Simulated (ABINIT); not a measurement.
Here is an ABINIT 10.8.3 (patched build) calculation.

run.abi

```
# Datasets: one volume each
ndtset 7
getwfk -1
scalecart1 3*0.9795861087
scalecart2 3*0.9864848297
scalecart3 3*0.9932883884
scalecart4 3*1.0000000000
scalecart5 3*1.0066227096
scalecart6 3*1.0131594038
scalecart7 3*1.0196128224

# Pseudopotentials
pp_dirpath "./"
pseudos "Hf.LDA_PW-JTH.xml, O.LDA_PW-JTH.xml"

# Structure
acell 6.8348581746 6.8348581746 6.8348581746
rprim
     0.0000000000     0.7071067812     0.7071067812
     0.7071067812     0.0000000000     0.7071067812
     0.7071067812     0.7071067812     0.0000000000
ntypat 2
znucl 72 8
natom 3
typat 1 2 2
xred
     0.0000000000     0.0000000000     0.0000000000
     0.7500000000     0.7500000000     0.7500000000
     0.2500000000     0.2500000000     0.2500000000

# Plane-wave basis
ecut 18.0
pawecutdg 36.0

# k points
kptopt 1
ngkpt 9 9 9
nshiftk 1
shiftk 0.0 0.0 0.0

# Exchange and correlation
ixc 7

# Bands and occupations
nband 16
occopt 3
tsmear 0.00183747

# SCF cycle
nstep 100
tolvrs 1.0e-9

# Output
iomode 3
prtwf 1
prtden 0
prteig 0
prtebands 0
```

Potentials or basis: JTH PAW LDA v2.0.

Command:

```bash
$ abinit run.abi > log 2>&1
```

Problem. What does it give for the equilibrium volume?

Solution. 10.29 Å³/atom (rough: see the caveat).

Problem. Estimate the bulk modulus.

Solution. 286 GPa (rough).

Energy against volume, from the lowest point:
| volume (Å³/atom) | energy (meV/atom) |
| --- | --- |
| 10.483 | 0.00 |
| 10.706 | 10.96 |
| 10.929 | 28.86 |
| 11.152 | 53.03 |
| 11.375 | 82.99 |
| 11.598 | 117.66 |
| 11.821 | 157.05 |

Caveat: the cutoff is too short for stress, so the log's stress isn't used; pressures at fixed basis lie under the slope of the energies; the minimum lies near or beyond the end of the volumes run. Spin-orbit coupling is left out, which matters for the levels of Hf.

Time and hardware: the LDA equation of state behind this (3 atoms in its input) took 1.8 min (wall time) on one thread of Arm Neoverse V1. The host was shared with other jobs, which can slow a run.
